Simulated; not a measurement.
# AgBr: ab initio molecular dynamics

This session takes AgBr and sets out to run short molecular dynamics at set temperatures.

Method: DFT PBEsol, scalar-relativistic, plane waves, PAW.

## 1. The starting structure

It takes space group Fm-3m (No. 225, cubic). The conventional cell has a = 5.772 Å, b = 5.772 Å, c = 5.772 Å, α = 90.00°, β = 90.00°, γ = 90.00°. Ag (site symmetry m-3m) is surrounded by 6 Br at 2.89 Å. Br (site symmetry m-3m) has 6 Ag at 2.89 Å as nearest neighbours.

As a file:

```
Ag Br
1.0
    -5.77210    5.77210    0.00000
    -5.77210    0.00000    5.77210
     0.00000    5.77210    5.77210
Ag Br
8 8
Direct
  0.75000 0.75000 0.75000
  0.25000 0.75000 0.75000
  0.75000 0.25000 0.75000
  0.75000 0.75000 0.25000
  0.25000 0.25000 0.75000
  0.25000 0.75000 0.25000
  0.75000 0.25000 0.25000
  0.25000 0.25000 0.25000
  0.00000 0.00000 0.00000
  0.50000 0.00000 0.00000
  0.00000 0.50000 0.00000
  0.00000 0.00000 0.50000
  0.50000 0.50000 0.00000
  0.50000 0.00000 0.50000
  0.00000 0.50000 0.50000
  0.50000 0.50000 0.50000
```

No relaxation comes first: the listed cell is the starting point.

## 2. The perfect supercell on the trajectory's mesh

input.yaml

```yaml
crystal:
  lattice:
    - [-5.7721, 5.7721, 0.0]
    - [-5.7721, 0.0, 5.7721]
    - [0.0, 5.7721, 5.7721]
  atoms:
    - { symbol: Ag, position: [0.75, 0.75, 0.75] }
    - { symbol: Ag, position: [0.25, 0.75, 0.75] }
    - { symbol: Ag, position: [0.75, 0.25, 0.75] }
    - { symbol: Ag, position: [0.75, 0.75, 0.25] }
    - { symbol: Ag, position: [0.25, 0.25, 0.75] }
    - { symbol: Ag, position: [0.25, 0.75, 0.25] }
    - { symbol: Ag, position: [0.75, 0.25, 0.25] }
    - { symbol: Ag, position: [0.25, 0.25, 0.25] }
    - { symbol: Br, position: [0.0, 0.0, 0.0] }
    - { symbol: Br, position: [0.5, 0.0, 0.0] }
    - { symbol: Br, position: [0.0, 0.5, 0.0] }
    - { symbol: Br, position: [0.0, 0.0, 0.5] }
    - { symbol: Br, position: [0.5, 0.5, 0.0] }
    - { symbol: Br, position: [0.5, 0.0, 0.5] }
    - { symbol: Br, position: [0.0, 0.5, 0.5] }
    - { symbol: Br, position: [0.5, 0.5, 0.5] }
  symmetry: { detect: false }
basis:
  ecutwfc: 420
kpoints:
  mp_grid: { grid: [2, 2, 2], shift: [0.5, 0.5, 0.5] }
hamiltonian:
  xc: pbesol
scf:
  occupations: { method: gaussian, width: 0.1 }
output:
  forces: true
  stress: true
  eigenvalues: true
```

Launch:

```bash
$ dft run input.yaml --threads 4 --pin off --max-ram 5120MiB --backend cpu --events-out ev --progress --plain --runs-dir out
```

The program printed, cut to the lines that bear on the results:

```text
Warning: RAYON_NUM_THREADS=4 ignored (pool sized by the plan → 4); use --threads N
[...]
Pseudopotentials: kind: paw
Pseudopotential: Ag, paw, valence charge 19, recommended cutoff 420 eV (normal), Ag.paw
Pseudopotential: Br, paw, valence charge 7, recommended cutoff 420 eV (normal), Br.paw
Functional definition: PBEsol
[...]
Crystal: 16 atoms, lattice volume = 384.620 Å³
Basis set: ecut = 420 eV, 7631 PW (Γ), exchange–correlation on 120×120×120 points (8 copies of the dense FFT grid, shifted against one another)
Bands: 125, of which v1, the nominal top of the filled ones, is band 104 counted from 1 (103 counted from 0)
Symmetry: 1 space group operations
k-points: 4 of 8 (time reversal used)
[...]
SCF iter   1: F=—  HF=-82073.894459 eV  |F-HF|=—  |Δ(HF+E_count)|=         —  Δρ=5.64e-3  dr2=1.23e-1  ethr=1.77e-3  ⟨swp⟩=6.0  Hψ=1851  notcnv=0  defer=9
[...]
SCF iter   7: F=-82073.861001 eV  HF=-82073.861001 eV  |F-HF|=3.72e-8  |Δ(HF+E_count)|=   2.57e-7  Δρ=4.22e-6  dr2=5.06e-8  ethr=4.81e-11  ⟨swp⟩=9.0  Hψ=2016  notcnv=0
[...]
SCF converged after 7 iterations
Free energy (F): -82073.861001 eV
[...]
E sigma→0 (E₀):  -82073.861001 eV
Fermi energy:    8.392359 eV
[...]
--- Forces (eV/Å), atoms counted from 1 ---
  atom   1  Ag    -0.00000016     0.00000000     0.00000009
  atom   2  Ag     0.00000019    -0.00000000     0.00000030
  atom   3  Ag     0.00000016     0.00000029    -0.00000019
  atom   4  Ag    -0.00000016    -0.00000008    -0.00000004
  atom   5  Ag     0.00000010    -0.00000005     0.00000004
  atom   6  Ag     0.00000013    -0.00000028    -0.00000001
  atom   7  Ag     0.00000009    -0.00000000    -0.00000010
  atom   8  Ag     0.00000016    -0.00000011     0.00000009
[...]
--- Stress (GPa, compression-positive) ---
       -2.339294       0.088890       0.088890
        0.088890      -2.339294      -0.088890
        0.088890      -0.088890      -2.339294
  P = ⅓ Tr σ = -2.3393 GPa (-23.393 kbar)
--- Band table (eV) ---
[...]
```

Wall time 8.5 s (4 threads of an Arm CPU, shared host); peak memory 1.1 GiB.

## 3. Molecular dynamics, 800 K

26 steps of 6 fs with a Nosé–Hoover thermostat, velocities drawn for 800 K, at 1.02 times the reference volume.

input.yaml: that of step 2 with these lines changed.

```diff
@@ -2,5 +2,5 @@
   lattice:
-    - [-5.7721, 5.7721, 0.0]
-    - [-5.7721, 0.0, 5.7721]
-    - [0.0, 5.7721, 5.7721]
+    - [-5.8103269419, 5.8103269419, 0.0]
+    - [-5.8103269419, 0.0, 5.8103269419]
+    - [0.0, 5.8103269419, 5.8103269419]
   atoms:
@@ -22,3 +22,2 @@
     - { symbol: Br, position: [0.5, 0.5, 0.5] }
-  symmetry: { detect: false }
 basis:
@@ -30,3 +29,5 @@
 scf:
-  occupations: { method: gaussian, width: 0.1 }
+  occupations: { method: fermi_dirac, width: 0.0689 }
+  lower_state_search: "off"
+  convergence: { dr2_threshold: 1.0e-07 }
 output:
@@ -34,2 +35,8 @@
   stress: true
-  eigenvalues: true
+md:
+  timestep: 6.0
+  n_steps: 26
+  ensemble: nvt_nose_hoover
+  temperature: 800.0
+  initial_velocities: maxwell_boltzmann
+  seed: 17568
```

Launch:

```bash
$ dft run input.yaml --threads 4 --pin off --max-ram 5120MiB --backend cpu --events-out ev --progress --plain --runs-dir out
```

The program printed, cut to the lines that bear on the results:

```text
Warning: md: disabling space-group detection — thermal motion breaks the input geometry's symmetry, so no spatial operation reduces the k-mesh or symmetrises the density; time reversal is kept, so that k and −k are solved as one point where they differ and the mesh holds both, and exact [...]
Warning: output.stress: scf.convergence.dr2_threshold = 1e-7 eV (the SCF's general default) is looser than the 1.6e-9 eV advised for a printed stress (1e-10 eV for each atom of the cell: 16). What an SCF threshold leaves in a stress goes as its square root, and in the free energy as the [...]
Warning: RAYON_NUM_THREADS=4 ignored (pool sized by the plan → 4); use --threads N
[...]
[... 4 set-up lines as earlier in the session ...]
[...]
Crystal: 16 atoms, lattice volume = 392.312 Å³
Basis set: ecut = 420 eV, 7727 PW (Γ), exchange–correlation on 120×120×120 points (8 copies of the dense FFT grid, shifted against one another)
[...]
md step    26: t =   156.00 fs  T =   594.1 K  F+E_penalty+E_count = -82072.72701498 eV  E_kin = 1.151821 eV  conserved = -82072.17730366 eV  P_inst = 0.5313 GPa  (6 SCF iters)
SCF converged after 6 iterations
Free energy (F): -82072.727015 eV
[...]
E sigma→0 (E₀):  -82072.726995 eV
Entropy (-TS):   -0.000040 eV (-0.003 meV/atom)
Fermi energy:    8.144783 eV
[...]
--- Forces (eV/Å), atoms counted from 1 ---
  atom   1  Ag    -0.07766393    -0.91570802    -0.26465223
  atom   2  Ag    -0.15164944     0.29352132    -0.10986810
  atom   3  Ag     0.48547241     0.18130983     0.18742594
  atom   4  Ag    -0.22137697     0.22813875    -0.04702602
  atom   5  Ag    -0.10844440    -0.12440997    -0.11776537
  atom   6  Ag     1.77204002     0.30347593    -0.01693410
  atom   7  Ag     0.13219256     0.02743482     0.18370766
  atom   8  Ag    -0.21859311     0.07637368     0.21304428
[...]
--- Stress (GPa, compression-positive) ---
        0.293127      -0.638040       0.435243
       -0.638040       0.972954      -0.532668
        0.435244      -0.532668      -0.675770
  P = ⅓ Tr σ = 0.1968 GPa (1.968 kbar)
--- MD trajectory: 26 steps, t = 0.0 → 156.0 fs ---
  final state: T = 594.1 K   F+E_penalty+E_count = -82072.72701498 eV   E_kin = 1.151821 eV
  conserved energy: peak-to-peak 2.980e-3 eV (1.862e-4 eV/atom) over 156.0 fs
```

Run time: 3.5 min. Hardware: 4 threads of an Arm CPU, shared host; peak memory 1.2 GiB.

## 4. Traces and frames

Step by step (energy changes from step 0; pressure with its kinetic part):

| time (fs) | T (K) | potential (meV/atom) | conserved (meV/atom) | pressure (GPa) |
| --- | --- | --- | --- | --- |
| 0.0 | 800 | 0.0 | 0.00 | -2.6 |
| 6.0 | 796 | 0.5 | 0.00 | -2.6 |
| 12.0 | 783 | 2.1 | 0.00 | -2.5 |
| 18.0 | 761 | 4.7 | 0.00 | -2.4 |
| 24.0 | 732 | 8.3 | 0.00 | -2.3 |
| 30.0 | 696 | 12.8 | 0.01 | -2.1 |
| 36.0 | 654 | 18.1 | 0.02 | -1.9 |
| 42.0 | 607 | 24.1 | 0.03 | -1.7 |
| 48.0 | 558 | 30.4 | 0.05 | -1.5 |
| 54.0 | 509 | 36.8 | 0.07 | -1.3 |
| 60.0 | 464 | 42.9 | 0.10 | -1.0 |
| 66.0 | 426 | 48.4 | 0.12 | -0.8 |
| 72.0 | 398 | 52.7 | 0.14 | -0.6 |
| 78.0 | 382 | 55.6 | 0.15 | -0.5 |
| 84.0 | 382 | 57.0 | 0.15 | -0.4 |
| 90.0 | 395 | 56.9 | 0.13 | -0.3 |
| 96.0 | 422 | 55.4 | 0.10 | -0.2 |
| 102.0 | 458 | 53.2 | 0.06 | -0.2 |
| 108.0 | 500 | 50.7 | 0.02 | -0.2 |
| 114.0 | 541 | 48.6 | -0.01 | -0.2 |
| 120.0 | 576 | 47.5 | -0.03 | -0.1 |
| 126.0 | 602 | 47.7 | -0.04 | 0.0 |
| 132.0 | 614 | 49.5 | -0.02 | 0.1 |
| 138.0 | 614 | 52.6 | 0.03 | 0.2 |
| 144.0 | 607 | 56.3 | 0.08 | 0.3 |
| 150.0 | 598 | 59.9 | 0.13 | 0.4 |
| 156.0 | 594 | 62.7 | 0.14 | 0.5 |

Frames as positions (Å) and forces (eV/Å):

```xyz
16
Lattice="-5.810 5.810 0.000 -5.810 0.000 5.810 0.000 5.810 5.810" Properties=species:S:1:pos:R:3:forces:R:3 pbc="T T T" time_fs=102.0 T_K=458
Ag   -8.703    9.033    9.118   -0.116   -0.434   -0.685
Ag   -5.722    5.556    8.877   -0.485    0.303   -0.187
Ag   -6.227    8.716    5.900   -0.136   -0.268   -0.195
Ag   -8.568    5.812    5.858   -0.023    0.254    0.217
Ag   -2.944    6.151    5.922   -0.071   -0.391   -0.396
Ag   -5.627    2.541    5.834   -0.564   -0.040    0.124
Ag   -5.880    5.694    2.963    0.186   -0.105   -0.363
Ag   -2.920    2.718    2.581    0.193    0.393    0.556
Br   -0.071   -0.310   -0.011    0.081    0.682    0.325
Br   -2.460    3.006   -0.004    0.373    0.175    0.210
Br   -3.084    0.012    2.784    0.323   -0.203    0.151
Br    0.008    2.891    3.126   -0.118   -0.084   -0.541
Br   -5.575    2.873    2.617   -0.436   -0.004    0.472
Br   -2.929    5.983    2.918    0.284    0.198   -0.197
Br   -3.224    3.026    5.518    0.648   -0.052    0.023
Br   -5.762    6.113    5.523   -0.139   -0.423    0.485
16
Lattice="-5.810 5.810 0.000 -5.810 0.000 5.810 0.000 5.810 5.810" Properties=species:S:1:pos:R:3:forces:R:3 pbc="T T T" time_fs=156.0 T_K=594
Ag   -8.724    9.069    9.164   -0.078   -0.916   -0.265
Ag   -5.845    5.496    8.910   -0.152    0.294   -0.110
Ag   -6.524    8.595    5.902    0.485    0.181    0.187
Ag   -8.483    5.900    5.967   -0.221    0.228   -0.047
Ag   -2.988    6.220    5.847   -0.108   -0.124   -0.118
Ag   -5.663    2.302    5.888    1.772    0.303   -0.017
Ag   -5.857    5.590    2.884    0.132    0.027    0.184
Ag   -2.844    2.757    2.572   -0.219    0.076    0.213
Br   -0.073   -0.180    0.140   -0.001   -0.870   -0.098
Br   -2.044    3.209    0.032   -1.901    0.387    0.081
Br   -3.031   -0.105    2.791   -0.125    0.558   -0.139
Br   -0.040    2.841    3.007    0.159    0.047   -0.002
Br   -5.684    2.845    2.642    0.176   -0.022    0.074
Br   -2.794    6.201    2.821    0.039    0.158    0.296
Br   -3.158    3.059    5.367   -0.642    0.140   -0.151
Br   -5.818    6.118    5.561    0.683   -0.469   -0.089
```

Pair distribution functions g(r) over the second half, up to half the cell's height:

```csv
r (Å),Ag-Br
2.25,0.0
2.35,0.2
2.45,0.6
2.55,2.1
2.65,5.2
2.75,4.0
2.85,4.0
2.95,3.6
3.05,3.3
3.15,2.1
3.25,1.0
```

## 5. Outcome

| quantity | value |
| --- | --- |
| mean temperature, second half (800 K run) | 520 K, spread 90 K |
| mean pressure, second half (800 K run) | 0.0 GPa |
| mean potential energy above the perfect cell (800 K run) | 62 meV/atom |
| mean square move, first to last frame (800 K run) | Ag 0.24, Br 0.20 Å² |
| largest change of the conserved energy (800 K run) | 0.15 meV/atom |

What this shows: Over the second half of the 800 K run the temperature averages 520 K, with a standard deviation of 90 K. The conserved energy moves by 0.15 meV/atom, 0.1 % of the kinetic energy at the starting temperature, which is small. Among the stored frames no atom gets farther than 0.9 Å from its first place (drift of the whole removed), against a shortest distance of 2.91 Å, so within this short run the atoms stay near their sites. Runs this short are not equilibrated, so the means are rough.
